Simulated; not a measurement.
The system is EuCo2P2.

```
Eu Co P
1.0
    -1.89076    1.89076    5.43496
     1.89076   -1.89076    5.43496
     1.89076    1.89076   -5.43496
Eu Co P
1 2 2
Direct
  0.00000 0.00000 0.00000
  0.25000 0.75000 0.50000
  0.75000 0.25000 0.50000
  0.35210 0.35210 0.00000
  0.64790 0.64790 0.00000
```

The cell is a database's computed one.

| Item | Value |
| --- | --- |
| Program | unnamed code |
| Task | relaxation of cell and atoms |
| Functional | PBEsol |
| Potentials or basis | built-in PAW |
| Cutoff | 420 eV (not typed: the program's choice for these potentials) |
| k mesh | 10 × 10 × 10 |
| Occupations | fermi-dirac, width 0.05 eV |
| Spin | collinear spin, ferromagnetic start |
| Starting moments | [7.0, 2.0, 2.0, 0.0, 0.0] μB |

At the start: volume 15.54 Å³/atom.

**Question.** How do energy, volume and symmetry change on relaxing?

**Answer.** It ends after 11 steps and the volume is 14.00 Å³/atom (-10.0 %); space group I4/mmm (No. 139, to 0.05 Å); moment 7.89 μB per cell.

The path:
| step | energy change (eV) | largest force (eV/Å) | volume (Å³) |
| --- | --- | --- | --- |
| 1 | 0.0000 | 0.4208 | 77.72 |
| 2 | -0.1115 | 0.0710 | 71.85 |
| 3 | -0.1137 | 0.0547 | 72.16 |
| 4 | -0.1185 | 0.0232 | 72.15 |
| 5 | -0.1417 | 0.1060 | 70.99 |
| 6 | -0.1470 | 0.0052 | 70.32 |
| 7 | -0.1488 | 0.0089 | 69.99 |
| 8 | -0.1488 | 0.0015 | 70.00 |
| 9 | -0.1460 | 0.0021 | 70.00 |
| 10 | -0.1460 | 0.0001 | 69.98 |
| 11 | -0.1460 | 0.0001 | 69.98 |

Final structure:
```yaml
crystal:
  lattice:
    - [-1.90171, 1.90171, 4.83725]
    - [1.90171, -1.90171, 4.83725]
    - [1.90171, 1.90171, -4.83725]
  atoms:
    - { symbol: Eu, position: [0.00000, 0.00000, 0.00000] }
    - { symbol: Co, position: [0.25000, 0.75000, 0.50000] }
    - { symbol: Co, position: [0.75000, 0.25000, 0.50000] }
    - { symbol: P, position: [0.36732, 0.36732, 0.00000] }
    - { symbol: P, position: [0.63268, 0.63268, 0.00000] }
```

Caveat: the plane-wave basis is chosen anew once the cell has moved, so the energies of steps on either side of that aren't comparable; without U or exact exchange the f levels are misplaced, which can close gaps and shift moments and volumes; the PAW data sets come from PBE, with cores solved anew for the run's functional, which leaves a small shift of forces and pressure.

Timing: the PBEsol cell relaxation behind this (5 atoms in its input) needed 93 s of wall time on 2 threads of AMD EPYC 9R45 (Zen 5), with a peak memory of 1 GiB. The command was `dft run input.yaml --threads 2 --pin off --max-ram 5632MiB --backend cpu --events-out ev --progress --plain --runs-dir out`. The host was shared, so the time is rough. The program was a development build.
